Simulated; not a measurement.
# NiPt under changes of volume

One of the cells (13.139 Å³/atom); the others are scaled copies at fixed shape and fractional positions:

```
CELL_PARAMETERS angstrom
2.70994 0.00000 0.00000
0.00000 2.70994 0.00000
0.00000 0.00000 3.57832
ATOMIC_POSITIONS crystal
Pt 0.00000 0.00000 0.00000
Ni 0.50000 0.50000 0.50000
```

The cell comes from a database or a generator and needn't be the stable form of this composition.

```yaml
Program: an electronic-structure code
Functional: HSE06
Potentials_or_basis: built-in PAW
Cutoff: "420 eV (not typed: the program's choice for these potentials)"
k_mesh: 6 × 6 × 4
Occupations: fermi-dirac, width 0.05 eV
Spin: collinear spin, ferromagnetic start
Starting_moments: "[0.0, 1.0] μB"
```

```tsv
volume (Å³/atom)	energy over the lowest point (meV/atom)	pressure (GPa)	moment (μB per cell)
12.351	87.78	23.9	1.53
12.614	53.15	18.1	1.58
12.876	27.46	12.9	1.62
13.139	10.24	7.7	1.63
13.402	1.41	3.0	1.63
13.665	0.00	-1.2	1.63
13.928	?	?	?
```

Problem. What does the run at 13.928 Å³/atom give?

Solution. Energy over the lowest point 5.11 meV/atom; pressure -4.9 GPa; moment 1.63 μB per cell.

Worked out: A Birch-Murnaghan fit of order 3 (a polynomial in V^(-2/3)) to the other rows has its minimum at 13.58 Å³/atom with B0 = V·E''(V) = 234 GPa (rough, since the energies scatter) at fixed shape and positions, which overstates the stiffness. It gives 6.07 meV/atom at 13.928 Å³/atom, against the run's 5.11, and -dE/dV = -5.8 GPa, against -4.9. A parabola through the other rows of the moment, of slope -0.123 μB per Å³/atom there, extrapolates to 1.60 μB, against the run's 1.63.

Energies are extrapolated to zero smearing.

Caveats: all runs use coarse meshes; the magnetic or orbital state may not be the lowest; the PAW data sets come from PBE, with cores solved anew for the run's functional, which leaves a small shift of forces and pressure; the thresholds are loose for stress.

Run times: 7 timed runs behind this (HSE06 single point; inputs of 2 atoms) took 25 to 54 s of wall time each (median 30 s), on one NVIDIA H100 GPU, with 2 threads of AMD EPYC 7R13 (Zen 3). The hosts were shared with other jobs. The program was a development build.
